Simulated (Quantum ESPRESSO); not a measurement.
# BP (F-43m) in Quantum ESPRESSO: notebook, part 3 of 3

Quantum ESPRESSO 7.5. The steps go on from the part before.

**4. Berry-phase polarisation, PBEsol (atoms moved at random, drawn with an rms of 0.05 Å)**

File pw.in:

```
&CONTROL
  calculation = 'scf'
  prefix = 'pwscf'
  outdir = './tmp'
  pseudo_dir = './pseudo'
  tprnfor = .true.
  tstress = .true.
  disk_io = 'low'
/
&SYSTEM
  ibrav = 0
  celldm(1) = 8
  nat = 2
  ntyp = 2
  ecutwfc = 72
  ecutrho = 572
  nbnd = 9
  input_dft = 'pbesol'
  occupations = 'smearing'
  smearing = 'fd'
  degauss = 0.00367493
/
&ELECTRONS
  conv_thr = 4d-10
  electron_maxstep = 120
  mixing_beta = 0.5
  startingwfc = 'random'
/
ATOMIC_SPECIES
P     30.9738 P.pbe-n-rrkjus_psl.1.0.0.UPF
B     10.8100 b_pbe_v1.4.uspp.F.UPF
CELL_PARAMETERS alat
  0.0000000000000   0.5359735720970   0.5359735720970
  0.5359735720970   0.0000000000000   0.5359735720970
  0.5359735720970   0.5359735720970   0.0000000000000
ATOMIC_POSITIONS crystal
P      0.7565500000    0.7331740000    0.7503860000
B      0.0031850000    0.0170450000   -0.0127520000
K_POINTS automatic
5 5 5 0 0 0
```

File scf2.in:

```
&CONTROL
  calculation = 'scf'
  prefix = 'pwscf'
  outdir = './tmp'
  pseudo_dir = './pseudo'
  tprnfor = .true.
  tstress = .true.
  disk_io = 'low'
/
&SYSTEM
  ibrav = 0
  celldm(1) = 8
  nat = 2
  ntyp = 2
  ecutwfc = 72
  ecutrho = 572
  nbnd = 9
  input_dft = 'pbesol'
  occupations = 'fixed'
/
&ELECTRONS
  conv_thr = 1d-11
  electron_maxstep = 120
  mixing_beta = 0.5
  startingwfc = 'file'
  startingpot = 'file'
/
ATOMIC_SPECIES
P     30.9738 P.pbe-n-rrkjus_psl.1.0.0.UPF
B     10.8100 b_pbe_v1.4.uspp.F.UPF
CELL_PARAMETERS alat
  0.0000000000000   0.5359735720970   0.5359735720970
  0.5359735720970   0.0000000000000   0.5359735720970
  0.5359735720970   0.5359735720970   0.0000000000000
ATOMIC_POSITIONS crystal
P      0.7565500000    0.7331740000    0.7503860000
B      0.0031850000    0.0170450000   -0.0127520000
K_POINTS automatic
5 5 5 0 0 0
```

File berry1.in:

```
&CONTROL
  calculation = 'nscf'
  prefix = 'pwscf'
  outdir = './tmp'
  pseudo_dir = './pseudo'
  disk_io = 'low'
  lberry = .true.
  gdir = 1
  nppstr = 10
/
&SYSTEM
  ibrav = 0
  celldm(1) = 8
  nat = 2
  ntyp = 2
  ecutwfc = 72
  ecutrho = 572
  input_dft = 'pbesol'
  occupations = 'fixed'
  nosym = .true.
/
&ELECTRONS
  conv_thr = 1d-09
  electron_maxstep = 120
  mixing_beta = 0.5
  startingwfc = 'random'
  diago_david_ndim = 4
/
ATOMIC_SPECIES
P     30.9738 P.pbe-n-rrkjus_psl.1.0.0.UPF
B     10.8100 b_pbe_v1.4.uspp.F.UPF
CELL_PARAMETERS alat
  0.0000000000000   0.5359735720970   0.5359735720970
  0.5359735720970   0.0000000000000   0.5359735720970
  0.5359735720970   0.5359735720970   0.0000000000000
ATOMIC_POSITIONS crystal
P      0.7565500000    0.7331740000    0.7503860000
B      0.0031850000    0.0170450000   -0.0127520000
K_POINTS automatic
10 5 5 0 0 0
```

File berry2.in:

```
&CONTROL
  calculation = 'nscf'
  prefix = 'pwscf'
  outdir = './tmp'
  pseudo_dir = './pseudo'
  disk_io = 'low'
  lberry = .true.
  gdir = 2
  nppstr = 10
/
&SYSTEM
  ibrav = 0
  celldm(1) = 8
  nat = 2
  ntyp = 2
  ecutwfc = 72
  ecutrho = 572
  input_dft = 'pbesol'
  occupations = 'fixed'
  nosym = .true.
/
&ELECTRONS
  conv_thr = 1d-09
  electron_maxstep = 120
  mixing_beta = 0.5
  startingwfc = 'random'
  diago_david_ndim = 4
/
ATOMIC_SPECIES
P     30.9738 P.pbe-n-rrkjus_psl.1.0.0.UPF
B     10.8100 b_pbe_v1.4.uspp.F.UPF
CELL_PARAMETERS alat
  0.0000000000000   0.5359735720970   0.5359735720970
  0.5359735720970   0.0000000000000   0.5359735720970
  0.5359735720970   0.5359735720970   0.0000000000000
ATOMIC_POSITIONS crystal
P      0.7565500000    0.7331740000    0.7503860000
B      0.0031850000    0.0170450000   -0.0127520000
K_POINTS automatic
5 10 5 0 0 0
```

File berry3.in:

```
&CONTROL
  calculation = 'nscf'
  prefix = 'pwscf'
  outdir = './tmp'
  pseudo_dir = './pseudo'
  disk_io = 'low'
  lberry = .true.
  gdir = 3
  nppstr = 10
/
&SYSTEM
  ibrav = 0
  celldm(1) = 8
  nat = 2
  ntyp = 2
  ecutwfc = 72
  ecutrho = 572
  input_dft = 'pbesol'
  occupations = 'fixed'
  nosym = .true.
/
&ELECTRONS
  conv_thr = 1d-09
  electron_maxstep = 120
  mixing_beta = 0.5
  startingwfc = 'random'
  diago_david_ndim = 4
/
ATOMIC_SPECIES
P     30.9738 P.pbe-n-rrkjus_psl.1.0.0.UPF
B     10.8100 b_pbe_v1.4.uspp.F.UPF
CELL_PARAMETERS alat
  0.0000000000000   0.5359735720970   0.5359735720970
  0.5359735720970   0.0000000000000   0.5359735720970
  0.5359735720970   0.5359735720970   0.0000000000000
ATOMIC_POSITIONS crystal
P      0.7565500000    0.7331740000    0.7503860000
B      0.0031850000    0.0170450000   -0.0127520000
K_POINTS automatic
5 5 10 0 0 0
```

Potentials or basis: SSSP 1.3 efficiency PBE.

Run with:

```sh
$ OMP_NUM_THREADS=1 pw.x -in pw.in > pw.out
$ OMP_NUM_THREADS=1 pw.x -in scf2.in > scf2.out
$ OMP_NUM_THREADS=1 pw.x -in berry1.in > berry1.out
$ OMP_NUM_THREADS=1 pw.x -in berry2.in > berry2.out
$ OMP_NUM_THREADS=1 pw.x -in berry3.in > berry3.out
```

pw.out:

```text
This program is part of the open-source Quantum ESPRESSO suite
     for quantum simulation of materials; please cite
         "P. Giannozzi et al., J. Phys.:Condens. Matter 21 395502 (2009);
         "P. Giannozzi et al., J. Phys.:Condens. Matter 29 465901 (2017);
         "P. Giannozzi et al., J. Chem. Phys. 152 154105 (2020);
     in publications or presentations arising from this work. More details at

     IMPORTANT: XC functional enforced from input :
     Exchange-correlation= PBESOL
                           (   1   4  10   8   0   0   0)
     Any further DFT definition will be discarded
     Please, verify this is what you really want

     G-vector sticks info
     --------------------
     sticks:   dense  smooth     PW     G-vecs:    dense   smooth      PW
     Sum        1453     745    211                36325    13107    2109

     Using Slab Decomposition

     bravais-lattice index     =            0
     lattice parameter (alat)  =       8.0000  a.u.
     unit-cell volume          =     157.6631 (a.u.)^3
     number of atoms/cell      =            2
     number of atomic types    =            2
     number of electrons       =         8.00
     number of Kohn-Sham states=            9
     kinetic-energy cutoff     =      72.0000  Ry
     charge density cutoff     =     572.0000  Ry
     scf convergence threshold =      4.0E-10
     mixing beta               =       0.5000
     number of iterations used =            8  plain     mixing
     Exchange-correlation= PBESOL
                           (   1   4  10   8   0   0   0)

     celldm(1)=   8.000000  celldm(2)=   0.000000  celldm(3)=   0.000000
     celldm(4)=   0.000000  celldm(5)=   0.000000  celldm(6)=   0.000000

     crystal axes: (cart. coord. in units of alat)
               a(1) = (   0.000000   0.535974   0.535974 )
               a(2) = (   0.535974   0.000000   0.535974 )
               a(3) = (   0.535974   0.535974   0.000000 )

     reciprocal axes: (cart. coord. in units 2 pi/alat)
               b(1) = ( -0.932882  0.932882  0.932882 )
               b(2) = (  0.932882 -0.932882  0.932882 )
               b(3) = (  0.932882  0.932882 -0.932882 )

     PseudoPot. # 1 for P  read from file:
     P.pbe-n-rrkjus_psl.1.0.0.UPF
     Pseudo is Ultrasoft + core correction, Zval =  5.0
     Generated using "atomic" code by A. Dal Corso  v.5.1
     Using radial grid of 1147 points,  6 beta functions with:
                l(1) =   0
                l(2) =   0
                l(3) =   1
                l(4) =   1
                l(5) =   2
                l(6) =   2
     Q(r) pseudized with 0 coefficients

     PseudoPot. # 2 for B  read from file:
     b_pbe_v1.4.uspp.F.UPF
     Pseudo is Ultrasoft + core correction, Zval =  3.0
     Generated by new atomic code, or converted to UPF format
     Using radial grid of  781 points,  4 beta functions with:
                l(1) =   0
                l(2) =   0
                l(3) =   1
                l(4) =   1
     Q(r) pseudized with  8 coefficients,  rinner =    1.100   1.100   1.100

     atomic species   valence    mass     pseudopotential
     P                 5.00    30.97380     P ( 1.00)
     B                 3.00    10.81000     B ( 1.00)

     No symmetry found

   Cartesian axes

     site n.     atom                  positions (alat units)
         1        P      tau(   1) = (   0.7951490   0.8076779   0.7984527  )
         2        B      tau(   2) = (   0.0023009  -0.0051277   0.0108427  )

     number of k points=    63  Fermi-Dirac smearing, width (Ry)=  0.0037
                       cart. coord. in units 2pi/alat
        k(    1) = (   0.0000000   0.0000000   0.0000000), wk =   0.0160000
        k(    2) = (   0.1865764   0.1865764  -0.1865764), wk =   0.0320000
        k(    3) = (   0.3731527   0.3731527  -0.3731527), wk =   0.0320000
        k(    4) = (   0.3731527  -0.0000000   0.0000000), wk =   0.0320000
        k(    5) = (   0.5597291   0.1865764  -0.1865764), wk =   0.0320000
        k(    6) = (  -0.1865764  -0.5597291   0.5597291), wk =   0.0320000
[... 55 lines left out ...]
        k(   62) = (   0.9328818  -0.1865764  -0.5597291), wk =   0.0320000
        k(   63) = (  -0.9328818   0.1865764  -0.5597291), wk =   0.0320000

     Dense  grid:    36325 G-vectors     FFT dimensions: (  48,  48,  48)

     Smooth grid:    13107 G-vectors     FFT dimensions: (  36,  36,  36)

     Initial potential from superposition of free atoms

     starting charge       7.9996, renormalised to       8.0000
     Starting wfcs are random

     Self-consistent Calculation

     iteration #  1     ecut=    72.00 Ry     beta= 0.50
     Davidson diagonalization with overlap
     ethr =  1.00E-02,  avg # of iterations =  8.1

     total energy              =     -20.40282863 Ry
     estimated scf accuracy    <       0.16176914 Ry

     iteration #  2     ecut=    72.00 Ry     beta= 0.50
     Davidson diagonalization with overlap
     ethr =  2.02E-03,  avg # of iterations =  1.1
[... 11 lines left out ...]
     iteration #  4     ecut=    72.00 Ry     beta= 0.50
     Davidson diagonalization with overlap
     ethr =  2.05E-05,  avg # of iterations =  3.3

     total energy              =     -20.42846055 Ry
     estimated scf accuracy    <       0.00003687 Ry

     iteration #  5     ecut=    72.00 Ry     beta= 0.50
     Davidson diagonalization with overlap
     c_bands:  1 eigenvalues not converged
     ethr =  4.61E-07,  avg # of iterations =  4.6

     total energy              =     -20.42847062 Ry
     estimated scf accuracy    <       0.00002048 Ry

     iteration #  6     ecut=    72.00 Ry     beta= 0.50
     Davidson diagonalization with overlap
     ethr =  2.56E-07,  avg # of iterations =  1.4

     total energy              =     -20.42847402 Ry
     estimated scf accuracy    <       0.00000013 Ry
[... 12 lines left out ...]
     total energy              =     -20.42847417 Ry
     estimated scf accuracy    <          3.8E-09 Ry

     iteration #  9     ecut=    72.00 Ry     beta= 0.50
     Davidson diagonalization with overlap
     ethr =  4.75E-11,  avg # of iterations =  1.1

     End of self-consistent calculation

          k = 0.0000 0.0000 0.0000 (  1639 PWs)   bands (ev):

    -6.2887   8.4480   9.5090   9.7814  12.2092  12.3718  13.1291  16.5069
    20.4201

          k = 0.1866 0.1866-0.1866 (  1618 PWs)   bands (ev):

    -5.5751   5.6481   7.8740   8.7403  13.0352  13.3055  14.1884  18.1873
    19.9243
[... 8 lines left out ...]
    -5.3319   6.3030   7.1413   7.2738  11.2618  15.1104  15.7399  15.9567
    20.2848

          k = 0.5597 0.1866-0.1866 (  1626 PWs)   bands (ev):

    -3.7693   2.9808   5.3579   6.5144  12.0299  14.8148  16.2597  16.7239
    22.6027

          k =-0.1866-0.5597 0.5597 (  1625 PWs)   bands (ev):

    -2.5057   0.8912   4.3687   6.9541  12.5887  15.3467  15.9827  19.2756
    20.8156

          k = 0.0000-0.3732 0.3732 (  1618 PWs)   bands (ev):

    -4.4111   3.7301   5.0483   8.2335  13.7198  14.2824  15.6962  17.3455
    18.6135

          k = 0.7463-0.0000 0.0000 (  1628 PWs)   bands (ev):

    -2.6424   2.0847   5.2322   5.4290  10.2886  11.4246  20.1382  20.2165
    23.6257

          k = 0.0000-0.7463 0.7463 (  1642 PWs)   bands (ev):

    -1.3135   0.8508   3.2055   5.6069  11.1244  13.6233  19.4664  20.2441
    21.7119

          k =-0.1866-0.5597 0.9329 (  1622 PWs)   bands (ev):

    -2.0692   1.9268   3.5035   4.6930  13.5656  14.7596  15.9203  19.6121
    20.8621

          k =-0.1866-0.1866-0.1866 (  1618 PWs)   bands (ev):

    -5.5759   5.6895   7.8686   8.6863  13.0516  13.3013  14.1578  18.1897
    19.9564

          k =-0.1866 0.1866 0.1866 (  1618 PWs)   bands (ev):
[... 46 lines left out ...]
    -3.7274   2.4842   5.9747   6.4329  11.9962  14.9692  16.5253  16.8929
    22.2222

          k = 0.1866 0.5597 0.1866 (  1626 PWs)   bands (ev):

    -3.7722   3.0126   5.3536   6.4856  12.0117  14.8263  16.2473  16.7233
    22.6117

          k =-0.1866-0.5597 0.1866 (  1626 PWs)   bands (ev):

    -3.7628   2.8517   5.6559   6.3888  11.7194  15.2257  16.3415  16.7774
    22.3348

          k = 0.1866-0.5597-0.1866 (  1626 PWs)   bands (ev):

    -3.7542   2.7503   5.7592   6.4000  11.7081  15.2294  16.3593  16.8802
    22.2715

          k =-0.1866 0.5597-0.1866 (  1626 PWs)   bands (ev):

    -3.7267   2.4727   6.0290   6.3954  11.9709  14.9778  16.5306  16.9339
    22.2088

          k =-0.1866-0.1866 0.5597 (  1626 PWs)   bands (ev):

    -3.7601   2.8177   5.8179   6.2590  11.6488  15.3200  16.3563  16.8565
    22.2365

          k = 0.1866-0.1866-0.5597 (  1626 PWs)   bands (ev):

    -3.7623   2.9078   5.3821   6.5616  12.0819  14.7883  16.2861  16.7214
    22.5778

          k =-0.1866 0.1866-0.5597 (  1626 PWs)   bands (ev):
[... 156 lines left out ...]
    -1.9968   1.5785   3.5234   4.9947  13.6794  14.7969  15.9567  19.6709
    20.4457

          k =-0.5597 0.9329-0.1866 (  1622 PWs)   bands (ev):

    -1.9976   1.5921   3.5075   4.9927  13.6681  14.8421  15.9296  19.6321
    20.4797

          k =-0.5597-0.9329 0.1866 (  1622 PWs)   bands (ev):

    -2.0490   1.8396   3.4605   4.8182  13.5433  14.8434  15.9102  19.6151
    20.7621

          k = 0.9329-0.1866-0.5597 (  1622 PWs)   bands (ev):

    -2.0544   1.8465   3.4974   4.7799  13.5653  14.7763  15.9289  19.6593
    20.7511

          k =-0.9329 0.1866-0.5597 (  1622 PWs)   bands (ev):

    -1.9900   1.5511   3.5192   5.0252  13.6765  14.8092  15.9585  19.6743
    20.4312

     the Fermi energy is     9.9887 ev

!    total energy              =     -20.42847417 Ry
     estimated scf accuracy    <          3.7E-12 Ry
     smearing contrib. (-TS)   =      -0.00001115 Ry
     internal energy E=F+TS    =     -20.42846302 Ry

     The total energy is F=E-TS. E is the sum of the following terms:
     one-electron contribution =       6.66242845 Ry
     hartree contribution      =       1.24656312 Ry
     xc contribution           =      -7.36760671 Ry
     ewald contribution        =     -20.96984788 Ry

     convergence has been achieved in   9 iterations

     Forces acting on atoms (cartesian axes, Ry/au):

     atom    1 type  1   force =     0.04125630   -0.03558092    0.05574870
     atom    2 type  2   force =    -0.04125630    0.03558092   -0.05574870

     Total force =     0.110236     Total SCF correction =     0.000000

     Computing stress (Cartesian axis) and pressure

          total   stress  (Ry/bohr**3)                   (kbar)     P=       -3.06
  -0.00001626  -0.00026629   0.00017757           -2.39      -39.17       26.12
  -0.00026629  -0.00000986  -0.00020150          -39.17       -1.45      -29.64
   0.00017757  -0.00020150  -0.00003620           26.12      -29.64       -5.32

=------------------------------------------------------------------------------=
   JOB DONE.
=------------------------------------------------------------------------------=
```

Wall time 52 s (1 thread of Arm Neoverse V2, shared host); peak memory 0.18 GiB.

Results:

- Free energy: -277.9435 eV
- Pressure: -0.3 GPa
- Largest force: 2.006 eV/Å
- Band gap on the k mesh: 0.50 eV, indirect (least direct gap 2.43 eV)

Forces in eV/Å, atoms in the order of the input:
```
P    1.061 -0.915  1.435
B   -1.061  0.915 -1.435
```

Levels at points of the mesh, in eV from the valence-band top:
| k point | band 1 | band 2 | band 3 | band 4 | band 5 | band 6 | band 7 | band 8 |
| --- | --- | --- | --- | --- | --- | --- | --- | --- |
| (0.00, 0.00, 0.00) | -16.07 | -1.33 | -0.27 | 0.00 | 2.43 | 2.59 | 3.35 | 6.73 |

Berry-phase polarisation along the lattice vectors (C/m²): -0.549, -0.594, -0.537; quanta: 2.201, 2.201, 2.201

Berry phases in units of 2π:
| direction | ionic | electronic | their sum is defined modulo |
| --- | --- | --- | --- |
| a1 | -0.208 | -0.042 | 1 |
| a2 | -0.283 | 0.013 | 1 |
| a3 | -0.286 | 0.042 | 1 |

Caveat: the k mesh is coarse (spacing up to 0.48 Å⁻¹), so the values aren't converged; the potentials were made for another functional, which shifts forces and pressure; the gap on the mesh is small and may close between mesh points, in which case fixed occupations spoil the response; an odd mesh through Γ misses points on the zone boundary, where band edges often lie.

**5. The runs side by side**

```tsv
task	level	potentials or basis	spin	cell	k mesh	cutoff (eV)	mixing beta	startingwfc	k points per string	other keys	mesh quality	pressure (GPa)
phonons	PBE	PseudoDojo 0.5 SR PBE standard	off	relaxed from: cell strained at random at fixed volume	6 × 6 × 6, shifted	1034	0.5	-	-	-	not flagged	1.0
phonons	PBE	JTH 2.0 PBE	collinear, ferromagnetic start	relaxed	4 × 4 × 4, shifted	707	0.3	-	-	-	coarse	0.0
Berry-phase polarisation	PBEsol	SSSP 1.3 efficiency PBE	off	atoms moved at random, drawn with an rms of 0.05 Å	5 × 5 × 5	980	0.5	random	10 × 10 × 10	k = 5 × 5 × 5; startingwfc = random; ecut_scale = 1.3	coarse	-0.3
```

Alike in all rows: smearing fermi-dirac 0.05 eV.

Caveats: some runs use coarse meshes; the cell relaxed to another space group than the one typed (some runs); the potentials were made for another functional, which shifts forces and pressure (some runs); the gap on the mesh is small and may close between mesh points, in which case fixed occupations spoil the response (some runs); an odd mesh through Γ misses points on the zone boundary, where band edges often lie (some runs).

Total energies depend on the potentials used, so only differences within one code and one set of settings carry meaning.
